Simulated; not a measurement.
A run of the program is set up as follows.

Contents of input.yaml:

```yaml
crystal:
  lattice:
    - [-1.9008, 1.9008, 3.3893]
    - [1.9008, -1.9008, 3.3893]
    - [1.9008, 1.9008, -3.3893]
  atoms:
    - { symbol: Ba, position: [0.0, 0.0, 0.0] }
    - { symbol: O, position: [0.6093, 0.6093, 0.0] }
    - { symbol: O, position: [0.3907, 0.3907, 0.0] }
hamiltonian:
  xc: pbe
  pseudopotentials: { kind: paw }
kpoints:
  mp_grid: { grid: [10, 10, 10] }
  band_path:
    path:
      - [[0.0, 0.0, 0.0], [0.0, 0.0, 0.5], [-0.1572616499, 0.1572616499, 0.5], [-0.3286308249, 0.3286308249, 0.3286308249], [0.0, 0.0, 0.0], [0.5, 0.5, -0.5], [0.3286308249, 0.6713691751, -0.3286308249], [0.0, 0.5, 0.0], [0.25, 0.25, 0.25], [0.5, 0.5, -0.1572616499], [0.5, 0.5, -0.5]]
      - [[0.0, 0.0, 0.5], [0.25, 0.25, 0.25]]
    npoints: 14
scf:
  occupations: { method: fermi_dirac, width: 0.05 }
  n_extra_bands: 7
output:
  forces: true
  stress: true
  eigenvalues: true
  fatbands: false
  write_density: true
  write_potential: true
  elf: true
  volumetric_format: npy
```

Potentials or basis: built-in PAW.

The run is started by

```bash
$ dft run input.yaml --threads 2 --pin off --max-ram 5632MiB --backend cpu --events-out ev --progress --plain --runs-dir out
```

(1) What does it give for the band gap along the path?

(2) What does it give for the band gap on the k mesh?

(3) Predict the pressure.

## Answers

(1) 2.27 eV, direct.

(2) 2.27 eV, direct.

(3) 2.9 GPa.

Caveat: the pressure holds a Pulay correction of +0.5 GPa for the finite cutoff; spin-orbit coupling is left out, which moves the levels of the heavy elements.
